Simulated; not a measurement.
EuZn under changes of volume

One of the cells (27.610 Å³/atom); the others are scaled copies at fixed shape and fractional positions:

```
Eu Zn
1.0
     3.80800    0.00000    0.00000
     0.00000    3.80800    0.00000
     0.00000    0.00000    3.80800
Eu Zn
1 1
Direct
  0.00000 0.00000 0.00000
  0.50000 0.50000 0.50000
```

| Quantity | Value |
| --- | --- |
| Program | unnamed code |
| Functional | PBE |
| Potentials or basis | built-in PAW |
| Cutoff | 420 eV (not typed: the program's choice for these potentials) |
| k mesh | 7 × 7 × 7 |
| Occupations | fermi-dirac, width 0.05 eV |
| Spin | collinear spin, ferromagnetic start |
| Starting moments | [7.0, 0.0] μB |

```tsv
volume (Å³/atom)	energy over the lowest point (meV/atom)	pressure (GPa)	moment (μB per cell)
25.953	0.06	0.4	6.97
26.505	0.00	-0.3	6.97
27.057	2.23	-0.9	6.98
27.610	6.49	-1.5	6.99
28.162	12.44	-2.0	7.01
28.714	?	?	?
29.266	28.78	-2.8	7.04
```

Problem. What does the run at 28.714 Å³/atom give?

Solution. Energy over the lowest point 19.95 meV/atom; pressure -2.4 GPa; moment 7.02 μB per cell.

Worked out: A Birch-Murnaghan fit of order 3 (a polynomial in V^(-2/3)) to the other rows has its minimum at 26.24 Å³/atom with B0 = V·E''(V) = 34 GPa and B' = 5.4. It gives 19.95 meV/atom at 28.714 Å³/atom, against the run's 19.95, and -dE/dV = -2.4 GPa, against -2.4. A parabola through the other rows of the moment, of slope 0.0326 μB per Å³/atom there, gives 7.02 μB, against the run's 7.02.

Energies are extrapolated to zero smearing.

Caveats: without U or exact exchange the f levels are misplaced, which can close gaps and shift moments and volumes.

Run times: 7 timed runs behind this (PBE single point; inputs of 2 atoms) took 3.1 to 3.8 s of wall time each (median 3.3 s), on 2 threads of Arm Neoverse V1. Launch command: `dft run input.yaml --threads 2 --pin off --max-ram 5120MiB --backend cpu --events-out ev --progress --plain --runs-dir out`. The hosts were shared, and the program was a development build.
